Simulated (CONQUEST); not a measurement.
# SnS under changes of volume

One of the cells (24.389 Å³/atom); the others are scaled copies at fixed shape and fractional positions:

```
Sn S
1.0
     4.10122    0.00000    0.00000
     0.00000    4.10122    0.00000
     0.00000    0.00000    5.80000
Sn S
2 2
Direct
  0.00000 0.00000 0.50000
  0.50000 0.50000 0.00000
  0.00000 0.00000 0.00000
  0.50000 0.50000 0.50000
```

Measurements of this composition are mostly on another form, of space group No. 62.

| Quantity | Value |
| --- | --- |
| Program | CONQUEST 1.3 |
| Functional | PBEsol |
| Potentials or basis | PseudoDojo NC PBEsol, DZP, grid of 40 × 40 × 60 points |
| k mesh | 7 × 7 × 5 |
| Occupations | fermi-dirac, width 0.05 eV |
| Spin | no spin polarisation |

```tsv
volume (Å³/atom)	energy over the lowest point (meV/atom)	pressure (GPa)
22.926	?	?
23.413	2.98	1.6
23.901	0.00	0.4
24.389	0.62	-0.8
24.877	4.90	-2.0
25.365	12.70	-3.0
25.852	23.11	-3.8
```

Task: What does the run at 22.926 Å³/atom give?

Result: Energy over the lowest point 10.28 meV/atom; pressure 3.2 GPa.

Worked out: A Birch-Murnaghan fit of order 3 (a polynomial in V^(-2/3)) to the other rows has its minimum at 24.04 Å³/atom with B0 = V·E''(V) = 61 GPa and B' = 3.1. It gives 10.29 meV/atom at 22.926 Å³/atom, against the run's 10.28, and -dE/dV = 3.1 GPa, against 3.2.

Energies are extrapolated to zero smearing.

Caveats: the basis of atomic orbitals isn't converged, which shifts pressures, moduli and gaps; the run breaks the cell's symmetry a little (some runs).

Cost: 7 timed runs behind this (PBEsol equation of state) needed 27 to 32 s of wall time each (median 30 s), on one thread of Intel Xeon 6975P-C (Granite Rapids). Launch command: `OMP_NUM_THREADS=1 Conquest`. The hosts were shared with other jobs, which can slow a run.
